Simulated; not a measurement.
Input for the program (plane-wave DFT, PAW):

```yaml
crystal:
  lattice:
    - [3.6193293258, 0.0, 0.0]
    - [-1.8096646629, 3.1344311408, 0.0]
    - [0.0, 0.0, 4.8855388137]
  atoms:
    - { symbol: Ca, position: [0.0, 0.0, 0.0] }
    - { symbol: H, position: [0.3333333333, 0.6666666667, 0.5646741853] }
    - { symbol: H, position: [0.6666666667, 0.3333333333, 0.4353258147] }
    - { symbol: O, position: [0.3333333333, 0.6666666667, 0.7636277154] }
    - { symbol: O, position: [0.6666666667, 0.3333333333, 0.2363722846] }
basis:
  ecutwfc: 500
kpoints:
  mp_grid: { grid: [9, 9, 6] }
hamiltonian:
  xc: r2scan
scf:
  occupations: { method: gaussian, width: 0.02 }
output:
  forces: true
  stress: true
  eigenvalues: true
relax:
  adjacent_minimum: "off"
  f_tol: 0.01
  max_steps: 30
  cell: { stress_tol: 0.1, fix: [volume] }
```

Run as
```bash
dft run input.yaml --threads 1 --pin off --max-ram 2560MiB --backend cpu --events-out ev --progress --plain --runs-dir out
```

Level of theory: DFT r2SCAN, scalar-relativistic, plane waves, PAW.

Abridged output (iterations and final results):

```
SCF iter   1: F=—  HF=-2995.606317 eV  |F-HF|=—  |Δ(HF+E_count)|=         —  Δρ=6.94e-3  dr2=2.82e-2  dr2_τ=2.07e-1  ethr=1.77e-3  ⟨swp⟩=7.8  Hψ=6961  notcnv=0
SCF iter   2: F=—  HF=-2995.607888 eV  |F-HF|=—  |Δ(HF+E_count)|=   1.57e-3  Δρ=5.17e-3  dr2=6.11e-3  dr2_τ=1.83e-3  ethr=1.18e-4  ⟨swp⟩=3.0  Hψ=2605  notcnv=0  defer=62
SCF iter   3: F=—  HF=-2995.606228 eV  |F-HF|=—  |Δ(HF+E_count)|=   1.66e-3  Δρ=1.69e-3  dr2=7.04e-4  dr2_τ=9.95e-5  ethr=2.55e-5  ⟨swp⟩=2.0  Hψ=1677  notcnv=0  defer=62
SCF iter   4: F=—  HF=-2995.605039 eV  |F-HF|=—  |Δ(HF+E_count)|=   1.19e-3  Δρ=4.17e-4  dr2=3.92e-5  dr2_τ=8.54e-6  ethr=2.93e-6  ⟨swp⟩=2.9  Hψ=1829  notcnv=0  defer=62
SCF iter   5: F=—  HF=-2995.605088 eV  |F-HF|=—  |Δ(HF+E_count)|=   4.98e-5  Δρ=7.69e-5  dr2=1.24e-6  dr2_τ=4.11e-7  ethr=1.63e-7  ⟨swp⟩=3.0  Hψ=1944  notcnv=0  defer=62
SCF iter   6: F=-2995.605091 eV  HF=-2995.605091 eV  |F-HF|=9.39e-8  |Δ(HF+E_count)|=   2.04e-6  Δρ=1.95e-5  dr2=5.90e-8  dr2_τ=1.75e-8  ethr=4.17e-10  ⟨swp⟩=8.0  Hψ=5567  notcnv=0
SCF 1 converged in 6 iterations: F = -2995.605091 eV  dr2 = 5.90e-8
relax step   1: F+E_penalty+E_count = -2995.60509062 eV  Δ(F+E_penalty+E_count) = +0.000e0 eV  max|allowed force component| = 4.667e-1 eV/Å  Δτ_max = 0.0000 Å  P = -2.704 GPa  Ω = 55.424 Å³  fix = [volume]  reactions: volume -2.704 GPa (6 SCF iters, dr2 threshold 1.00e-7 eV, accepted)
Basis set: ecut = 500 eV, 1397 PW (Γ), exchange–correlation on 108×108×144 points (64 copies of the dense FFT grid, shifted against one another)
Initial density: handed on by an earlier stage of this run
Initial wavefunctions: those handed on with the density
SCF iter   1: F=—  HF=-2995.609004 eV  |F-HF|=—  |Δ(HF+E_count)|=         —  Δρ=1.25e-2  dr2=2.30e-2  dr2_τ=1.49e-1  ethr=8.20e-5  ⟨swp⟩=2.2  Hψ=7242  notcnv=0
SCF iter   2: F=—  HF=-2995.608105 eV  |F-HF|=—  |Δ(HF+E_count)|=   8.99e-4  Δρ=5.96e-3  dr2=3.58e-3  dr2_τ=9.80e-4  ethr=8.20e-5  ⟨swp⟩=2.3  Hψ=1872  notcnv=0
SCF iter   3: F=—  HF=-2995.610433 eV  |F-HF|=—  |Δ(HF+E_count)|=   2.33e-3  Δρ=2.29e-3  dr2=1.21e-3  dr2_τ=2.52e-4  ethr=1.49e-5  ⟨swp⟩=2.0  Hψ=1736  notcnv=0
SCF iter   4: F=—  HF=-2995.610500 eV  |F-HF|=—  |Δ(HF+E_count)|=   6.66e-5  Δρ=5.85e-4  dr2=5.08e-5  dr2_τ=1.18e-5  ethr=5.05e-6  ⟨swp⟩=2.0  Hψ=1788  notcnv=0
SCF iter   5: F=—  HF=-2995.610535 eV  |F-HF|=—  |Δ(HF+E_count)|=   3.54e-5  Δρ=9.21e-5  dr2=1.41e-6  dr2_τ=2.42e-7  ethr=2.12e-7  ⟨swp⟩=2.3  Hψ=1656  notcnv=0
SCF iter   6: F=-2995.610537 eV  HF=-2995.610537 eV  |F-HF|=3.37e-9  |Δ(HF+E_count)|=   2.08e-6  Δρ=1.01e-5  dr2=4.50e-8  dr2_τ=4.98e-9  ethr=2.08e-9  ⟨swp⟩=6.3  Hψ=4960  notcnv=0
SCF 2 converged in 6 iterations: F = -2995.610537 eV  dr2 = 4.50e-8
relax step   2: F+E_penalty+E_count = -2995.61053718 eV  Δ(F+E_penalty+E_count) = -5.447e-3 eV  max|allowed force component| = 2.776e-1 eV/Å  Δτ_max = 0.0556 Å  P = -0.490 GPa  Ω = 55.424 Å³  fix = [volume]  reactions: volume -0.490 GPa (6 SCF iters, dr2 threshold 5.00e-7 eV, accepted)
SCF iter   1: F=—  HF=-2995.610308 eV  |F-HF|=—  |Δ(HF+E_count)|=         —  Δρ=4.60e-3  dr2=2.85e-3  dr2_τ=3.00e-2  ethr=1.25e-5  ⟨swp⟩=2.2  Hψ=7122  notcnv=0
SCF iter   2: F=—  HF=-2995.614273 eV  |F-HF|=—  |Δ(HF+E_count)|=   3.96e-3  Δρ=2.15e-3  dr2=3.90e-4  dr2_τ=1.11e-4  ethr=1.19e-5  ⟨swp⟩=2.0  Hψ=1861  notcnv=0
SCF iter   3: F=—  HF=-2995.614560 eV  |F-HF|=—  |Δ(HF+E_count)|=   2.88e-4  Δρ=6.32e-4  dr2=6.91e-5  dr2_τ=1.20e-5  ethr=1.63e-6  ⟨swp⟩=2.7  Hψ=1715  notcnv=0
SCF iter   4: F=—  HF=-2995.614577 eV  |F-HF|=—  |Δ(HF+E_count)|=   1.74e-5  Δρ=2.59e-4  dr2=1.96e-5  dr2_τ=3.98e-6  ethr=2.88e-7  ⟨swp⟩=2.1  Hψ=1585  notcnv=0
SCF iter   5: F=-2995.614577 eV  HF=-2995.614577 eV  |F-HF|=2.03e-7  |Δ(HF+E_count)|=   8.67e-7  Δρ=4.87e-5  dr2=4.19e-7  dr2_τ=6.86e-8  ethr=2.08e-9  ⟨swp⟩=4.4  Hψ=4960  notcnv=0
SCF 3 converged in 5 iterations: F = -2995.614577 eV  dr2 = 4.19e-7
relax step   3: F+E_penalty+E_count = -2995.61457680 eV  Δ(F+E_penalty+E_count) = -4.040e-3 eV  max|allowed force component| = 2.967e-2 eV/Å  Δτ_max = 0.0191 Å  P = -0.914 GPa  Ω = 55.424 Å³  energy of the carried Pulay correction = -1.364e-17 eV  fix = [volume]  reactions: volume -0.914 GPa (5 SCF iters, dr2 threshold 5.00e-7 eV, accepted)
SCF iter   1: F=—  HF=-2995.614583 eV  |F-HF|=—  |Δ(HF+E_count)|=         —  Δρ=2.33e-4  dr2=1.20e-5  dr2_τ=6.16e-5  ethr=1.64e-7  ⟨swp⟩=3.0  Hψ=6892  notcnv=0
SCF iter   2: F=—  HF=-2995.614629 eV  |F-HF|=—  |Δ(HF+E_count)|=   4.57e-5  Δρ=1.08e-4  dr2=2.58e-6  dr2_τ=6.22e-7  ethr=4.98e-8  ⟨swp⟩=2.0  Hψ=1805  notcnv=0
SCF iter   3: F=—  HF=-2995.614630 eV  |F-HF|=—  |Δ(HF+E_count)|=   9.02e-7  Δρ=5.17e-5  dr2=6.08e-7  dr2_τ=1.08e-7  ethr=1.08e-8  ⟨swp⟩=2.0  Hψ=1426  notcnv=0
SCF iter   4: F=-2995.614630 eV  HF=-2995.614630 eV  |F-HF|=1.83e-8  |Δ(HF+E_count)|=   3.55e-7  Δρ=8.47e-6  dr2=1.33e-8  dr2_τ=2.82e-9  ethr=2.29e-10  ⟨swp⟩=3.8  Hψ=4424  notcnv=0
SCF 4 converged in 4 iterations: F = -2995.614630 eV  dr2 = 1.33e-8
relax step   4: F+E_penalty+E_count = -2995.61463033 eV  Δ(F+E_penalty+E_count) = -5.353e-5 eV  max|allowed force component| = 2.858e-3 eV/Å  Δτ_max = 0.0013 Å  P = -0.857 GPa  Ω = 55.424 Å³  energy of the carried Pulay correction = -1.364e-17 eV  fix = [volume]  reactions: volume -0.857 GPa (4 SCF iters, dr2 threshold 5.50e-8 eV, accepted)
Initial wavefunctions: pseudopotential atomic-orbital guess (no wavefunctions were taken with the density)
SCF iter   1: F=—  HF=-2995.614515 eV  |F-HF|=—  |Δ(HF+E_count)|=         —  Δρ=8.34e-5  dr2=1.17e-7  dr2_τ=1.53e-7  ethr=6.83e-7  ⟨swp⟩=3.0  Hψ=9774  notcnv=0
SCF iter   2: F=—  HF=-2995.614535 eV  |F-HF|=—  |Δ(HF+E_count)|=   2.01e-5  Δρ=4.17e-5  dr2=2.96e-8  dr2_τ=4.54e-7  ethr=4.89e-10  ⟨swp⟩=3.0  Hψ=2096  notcnv=0
SCF iter   3: F=—  HF=-2995.614535 eV  |F-HF|=—  |Δ(HF+E_count)|=   1.59e-7  Δρ=8.37e-6  dr2=2.17e-8  dr2_τ=8.74e-9  ethr=1.23e-10  ⟨swp⟩=3.0  Hψ=1856  notcnv=0
SCF iter   4: F=—  HF=-2995.614535 eV  |F-HF|=—  |Δ(HF+E_count)|=   2.46e-8  Δρ=1.83e-6  dr2=2.68e-10  dr2_τ=7.69e-10  ethr=9.05e-11  ⟨swp⟩=2.0  Hψ=1426  notcnv=0
SCF iter   5: F=-2995.614535 eV  HF=-2995.614535 eV  |F-HF|=1.12e-10  |Δ(HF+E_count)|=   1.90e-9  Δρ=2.80e-7  dr2=1.89e-11  dr2_τ=4.35e-12  ethr=1.00e-12  ⟨swp⟩=5.0  Hψ=3733  notcnv=0
SCF 5 converged in 5 iterations: F = -2995.614535 eV  dr2 = 1.89e-11
SCF converged after 5 iterations
Free energy (F): -2995.614535 eV
Harris-Foulkes:  -2995.614535 eV  (|F-HF|=1.12e-10)
Internal energy: -2995.614535 eV  (E = F + TS)
E sigma→0 (E₀):  -2995.614535 eV
Fermi energy:    4.720736 eV
--- Per-component energies (eV) ---
  E_band       = -229.243214
  E_kinetic    = 660.824427
  E_local      = -1688.342051  (includes V_loc(G=0)·N_el)
  E_nonlocal   = 161.672071
  E_hartree    = 590.008313
  E_xc         = -302.687155
  E_vxc        = -433.679920  (∫ρ·V_xc dr)
  E_paw        = -1185.619918  (= ΣΔE_a)
  E_vpaw       = -137.549127  (= ΣTr[D̂ρ^β])
  E_aug_tail   = 0.001149  (compensation charges beyond the density's cutoff)
  E_vtau       = 27.813701  (kinetic-family band-sum trace: ∫τ·v_τ [+ j·A + Jᵃ·Aᵃ] dr)
  E_ewald      = -1231.186825
  E_core_change = -0.284547  (= ΣΔE_core)
  E_smearing   =  0.000000  (= −TS)
--- Forces (eV/Å), atoms counted from 1 ---
  atom   1  Ca     0.00000000     0.00000000     0.00000000
  atom   2  H      0.00000000     0.00000000    -0.00288185
  atom   3  H      0.00000000     0.00000000     0.00288185
  atom   4  O      0.00000000     0.00000000     0.00325618
  atom   5  O      0.00000000     0.00000000    -0.00325618
--- Stress (GPa, compression-positive) ---
       -0.859320       0.000000       0.000000
        0.000000      -0.859320       0.000000
        0.000000       0.000000      -0.848085
  P = ⅓ Tr σ = -0.8556 GPa (-8.556 kbar)
--- Band table (eV; the first three rows and the last of 62) ---
  k-point 0: bands = ["-36.1281", "-16.9242", "-16.1517", "-16.1517", "-15.9483", "-14.7066", "-3.2212", "-1.1942", "1.2341", "1.2341", "2.3273", "2.3273", "7.1141", "10.5861", "11.0083", "11.0083", "11.4595"]
  k-point 1: bands = ["-36.1281", "-16.9657", "-16.1516", "-16.1516", "-15.8602", "-14.7571", "-3.1134", "-1.3696", "1.2650", "1.2650", "2.2862", "2.2862", "7.4139", "10.4980", "10.9687", "10.9687", "11.6333"]
  k-point 2: bands = ["-36.1280", "-17.0365", "-16.1515", "-16.1515", "-15.6724", "-14.8818", "-2.8094", "-1.8007", "1.3354", "1.3354", "2.1956", "2.1956", "8.1355", "10.3604", "10.8917", "10.8917", "11.6858"]
  k-point 61: bands = ["-36.0864", "-16.8709", "-16.8709", "-16.3164", "-15.0303", "-15.0303", "-2.1910", "-2.1910", "1.2842", "1.2842", "1.3329", "1.5375", "10.9516", "10.9516", "11.2356", "12.1525", "12.1525"]
--- Relaxed structure (4 steps of the walk, 4 accepted, 1 SCFs on fresh bases) ---
  F+E_penalty+E_count = -2995.61453539 eV   max|allowed force component| = 3.256e-3 eV/Å   (the final SCF, on the basis selected at the relaxed cell)
  cell:  # Å, volume = 55.4242 Å³
    - [3.60155050, 0.0, 0.0]
    - [-1.80077525, 3.11903423, 0.0]
    - [0.0, 0.0, 4.93389215]
  atoms:
    - { symbol: Ca, position: [0.0, 0.0, 0.0] }
    - { symbol: H, position: [0.33333333, 0.66666666, 0.57337541] }
    - { symbol: H, position: [0.66666666, 0.33333333, 0.42662458] }
    - { symbol: O, position: [0.33333333, 0.66666666, 0.76843494] }
    - { symbol: O, position: [0.66666666, 0.33333333, 0.23156505] }
```

The relaxation met its thresholds.

The run took 39 s on 1 thread of AMD EPYC 7R43 64-Core Processor (Zen 3), on a shared host, peak memory 0.53 GiB.